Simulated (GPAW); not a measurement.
The system is BeSe.

```
CELL_PARAMETERS angstrom
0.00000 2.53500 2.53500
2.53500 0.00000 2.53500
2.53500 2.53500 0.00000
ATOMIC_POSITIONS crystal
Se 0.75000 0.75000 0.75000
Be 0.00000 0.00000 0.00000
```

```yaml
Program: GPAW 26.7.0
Task: relaxation of cell and atoms
Functional: revPBE
Dispersion: D3
Potentials_or_basis: the program's PAW data sets (release 1.2.1) made for this functional
Cutoff: 800 eV
Basis: pw
k_mesh: 9 × 9 × 9
Occupations: fermi-dirac, width 0.05 eV
Spin: no spin polarisation
```

At the start: pressure 3.7 GPa; volume 16.29 Å³/atom.

Problem. How do energy, volume and symmetry change on relaxing?

Solution. Over 3 steps the energy falls by 8.0 meV/atom and the volume is 16.98 Å³/atom (+4.3 %); space group F-43m (No. 216, to 0.05 Å).

Step by step:
```tsv
step	energy change (eV)	largest force (eV/Å)	pressure (GPa)	volume (Å³)
1	0.0000	0.0000	3.69	32.58
2	-0.0055	0.0000	2.96	32.84
3	-0.0160	0.0000	0.10	33.97
```

Final structure:
```xyz
2
Lattice="0.0000 2.5705 2.5705 2.5705 0.0000 2.5705 2.5705 2.5705 0.0000" Properties=species:S:1:pos:R:3 pbc="T T T"
Se    3.8557    3.8557    3.8557
Be    0.0000    0.0000    0.0000
```

Caveat: the real-space grid changes only in steps as the cell moves.

Run time: the revPBE+D3 cell relaxation behind this (2 atoms in its input) took 27 s of wall time on one thread of Arm Neoverse V2. The host was shared, so the time is rough.
